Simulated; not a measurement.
The system is Mg3Fe.

```xyz
4
Lattice="2.9334 0.0000 0.0000 0.0000 4.6696 0.0000 0.0000 0.0000 5.1488" Properties=species:S:1:pos:R:3 pbc="T T T"
Fe    0.0000    0.0000    0.8177
Mg    0.0000    2.3348    4.4169
Mg    1.4667    2.3348    1.6485
Mg    1.4667    0.0000    3.4146
```

The cell comes from a database or a generator and needn't be the stable form of this composition.

```yaml
Program: an electronic-structure code
Task: relaxation of cell and atoms
Functional: PBE
Potentials_or_basis: built-in PAW
Cutoff: "420 eV (not typed: the program's choice for these potentials)"
k_mesh: 7 × 5 × 4
Occupations: fermi-dirac, width 0.05 eV
Spin: collinear spin, ferromagnetic start
Starting_moments: "[3.0, 0.0, 0.0, 0.0] μB"
Hubbard_terms: Fe d U = 3 eV
```

At the start: volume 17.63 Å³/atom.

Question: How do energy, volume and symmetry change on relaxing?

Answer: It ends after 13 steps and the volume is 19.92 Å³/atom (+13.0 %); space group Pm (No. 6, to 0.05 Å); moment 2.91 μB per cell.

The path:
```
step  energy change (eV)  largest force (eV/Å)  volume (Å³)
   1              0.0000                0.4969        70.53
   2             -0.2086                0.0847        79.38
   3             -0.2103                0.0247        79.61
   4             -0.2107                0.0051        79.68
   5             -0.2125                0.0051        79.68
   6             -0.2125                0.0004        79.78
   7             -0.2126                0.0003        79.78
   8             -0.2257                0.0227        79.78
   9             -0.2274                0.0149        79.68
  10             -0.2278                0.0081        79.66
  11             -0.2278                0.0079        79.67
  12             -0.2278                0.0079        79.67
  13             -0.2278                0.0079        79.67
```

Final structure:
```yaml
crystal:
  lattice:
    - [3.04877, 0.00000, -0.02891]
    - [0.00000, 4.91436, 0.00000]
    - [-0.05074, 0.00000, 5.31776]
  atoms:
    - { symbol: Fe, position: [0.99925, 0.00000, 0.16438] }
    - { symbol: Mg, position: [0.99975, 0.50000, 0.84562] }
    - { symbol: Mg, position: [0.50684, 0.50000, 0.32621] }
    - { symbol: Mg, position: [0.49416, 0.00000, 0.66378] }
```

Caveat: the magnetic or orbital state may not be the lowest; the plane-wave basis is chosen anew once the cell has moved, so the energies of steps on either side of that aren't comparable; the U is typed as a test and isn't derived for this compound.

The PBE+U cell relaxation behind this (4 atoms in its input) took 5 min (wall time) on 2 threads of Arm Neoverse V1, with a peak memory of 1.1 GiB. Command: `dft run input.yaml --threads 2 --pin off --max-ram 5632MiB --backend cpu --events-out ev --progress --plain --runs-dir out`. The host was shared, so the time is rough. The program was a development build.
